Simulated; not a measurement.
## Sr3SnO: a ladder of calculations

Cell of run 1: a COD entry, taken as it stands.

```yaml
crystal:
  lattice:
    - [5.12000, 0.00000, 0.00000]
    - [0.00000, 5.12000, 0.00000]
    - [0.00000, 0.00000, 5.12000]
  atoms:
    - { symbol: Sr, position: [0.00000, 0.50000, 0.50000] }
    - { symbol: Sr, position: [0.50000, 0.00000, 0.50000] }
    - { symbol: Sr, position: [0.50000, 0.50000, 0.00000] }
    - { symbol: Sn, position: [0.00000, 0.00000, 0.00000] }
    - { symbol: O, position: [0.50000, 0.50000, 0.50000] }
```

Sites (sets of like atoms) are named by element and the number of their first atom in this list.

Relaxed positions (PBE, cell held):

```
CELL_PARAMETERS angstrom
5.12000 0.00000 0.00000
0.00000 5.12000 0.00000
0.00000 0.00000 5.12000
ATOMIC_POSITIONS crystal
Sr 0.00000 0.50000 0.50000
Sr 0.50000 0.00000 0.50000
Sr 0.50000 0.50000 0.00000
Sn 0.00000 0.00000 0.00000
O 0.50000 0.50000 0.50000
```

All runs are DFT with the program (plane waves and PAW, scalar-relativistic unless spin–orbit coupling is named, Γ-centred meshes, Fermi–Dirac smearing where given) in this cell.

Run 1: PBE, atoms as given; 420 eV, 9×9×9 k-points, smearing 0.05 eV.
Run 2: r2SCAN, at the relaxed atoms; 500 eV, 9×9×9 k-points, smearing 0.05 eV.
Run 3: PBE with spin–orbit coupling, at the relaxed atoms; 420 eV, 9×9×9 k-points, smearing 0.05 eV.
Run 4: LDA, at the relaxed atoms; 420 eV, 9×9×9 k-points, smearing 0.05 eV.

```csv
run,Sr V_zz (η)
1,-6.82 (0.00)
2,-6.80 (0.00)
3,-6.81 (0.00)
4,?
```

V_zz in 10²¹ V/m²; 1 of the 3 sets of like atoms are followed.

(1) Estimate the row of run 4.

Answers

(1) Sr: -6.77 (0.00). It lies nearest to run 2, from whose tensors on these sites it differs by 0.02 at most (largest principal value of the difference, on Sr). Taken one at a time, the functional (between the two that differ most) moves the tensors on these sites by up to 0.05 (largest principal value of the change, on Sr), spin–orbit coupling by 0.00.

In runs 1, 2, 3, 4 there is no gap above 0.1 eV, so the gradients can move by 10 % or more with the k-mesh.

Cost: 4 timed runs behind this (inputs of 5 atoms) needed 2 to 9.8 s of wall time each, on 4 threads of Intel Xeon 6975P-C (Granite Rapids). Launch command: `dft run input.yaml --threads 4 --pin off --max-ram 10240MiB --backend cpu --events-out ev --progress --plain --runs-dir out`. The hosts were shared, so the times are rough. The program was a development build.
